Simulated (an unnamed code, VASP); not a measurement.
# MgSi in VASP and in the unnamed code

File INCAR:

```
SYSTEM = MgSi
ALGO = Normal ; EDIFF = 1E-7
ENCUT = 520 ; GGA = PS
ISIF = 2 ; ISMEAR = -1
LASPH = .True. ; LCHARG = .False.
LREAL = .False. ; LWAVE = .False.
NBANDS = 14 ; NELM = 60
PREC = Accurate ; SIGMA = 0.05
```

Contents of KPOINTS:

```
k-points
0
Gamma
  9 9 6
  0 0 0
```

File POSCAR:

```
MgSi
1.0
    5.2215867735     -1.4525400779      0.0000000000
    5.2215867735      1.4525400779      0.0000000000
   -1.6189668598      0.0000000000      4.3891609471
Si Mg
2 2
Direct
    0.3475170000      0.3475170000      0.1583690000
    0.6524830000      0.6524830000      0.8416310000
    0.1057930000      0.1057930000      0.3140480000
    0.8942070000      0.8942070000      0.6859520000
```

The input input.yaml:

```yaml
crystal:
  lattice:
    - [5.2215867735, -1.4525400779, 0.0]
    - [5.2215867735, 1.4525400779, 0.0]
    - [-1.6189668598, 0.0, 4.3891609471]
  atoms:
    - { symbol: Si, position: [0.347517, 0.347517, 0.158369] }
    - { symbol: Si, position: [0.652483, 0.652483, 0.841631] }
    - { symbol: Mg, position: [0.105793, 0.105793, 0.314048] }
    - { symbol: Mg, position: [0.894207, 0.894207, 0.685952] }
hamiltonian:
  xc: pbesol
  pseudopotentials: { kind: paw }
kpoints:
  mp_grid: { grid: [9, 9, 6] }
scf:
  occupations: { method: fermi_dirac, width: 0.05 }
output:
  forces: true
  stress: true
  eigenvalues: true
```

Change from the starting cell: volume scaled by 0.94.

Alike in both runs: task single point; functional PBEsol; k mesh 9 × 9 × 6; occupations fermi-dirac, width 0.05 eV; no spin polarisation.

|  | VASP | unnamed code |
| --- | --- | --- |
| version | VASP 6.6.1 | unnamed code |
| potentials or method | VASP PAW PBE potentials, release 64 (Si, Mg) | unnamed-code PAW |
| plane-wave cutoff (eV) | 520 | 420 |
| valence electrons in the cell | 12 | 28 |

```csv
,VASP,unnamed code,unnamed code less VASP
gap on the k mesh at the Fermi level (eV),none,none,-
pressure (GPa),3.5,3.5,+0.01
largest component of the traceless stress (GPa),3.58,3.54,-0.042
rms of the force components (eV/Å),0.016,0.017,+0.0017
```

Atom by atom the forces differ by 0.002 eV/Å (rms over components). A gap of «none» marks a metal or a gap that the smearing closes. The two sets of potentials don't hold the same shells in valence.

Caveats: the PAW data sets were made with another functional, which shifts forces and pressure a little (VASP); the PAW data sets come from PBE, with cores solved anew for the run's functional, which leaves a small shift of forces and pressure (unnamed code).

Run times:

|  | VASP | unnamed code |
| --- | --- | --- |
| wall time | not given | 4.9 s |
| run on | 1 core | 1 thread |
| processor | Intel Xeon 6975P-C (Granite Rapids) | Intel Xeon at 2.3 GHz |
| launch command | `mpirun -np 1 vasp_std > vasp.out` | `dft run input.yaml --threads 1 --pin off --max-ram 3584MiB --backend cpu --events-out ev --progress --plain --runs-dir out` |

Each time is that of a single run on a host shared with other jobs, which can slow it. A time includes anything else that the run computed. The unnamed code was a development build.
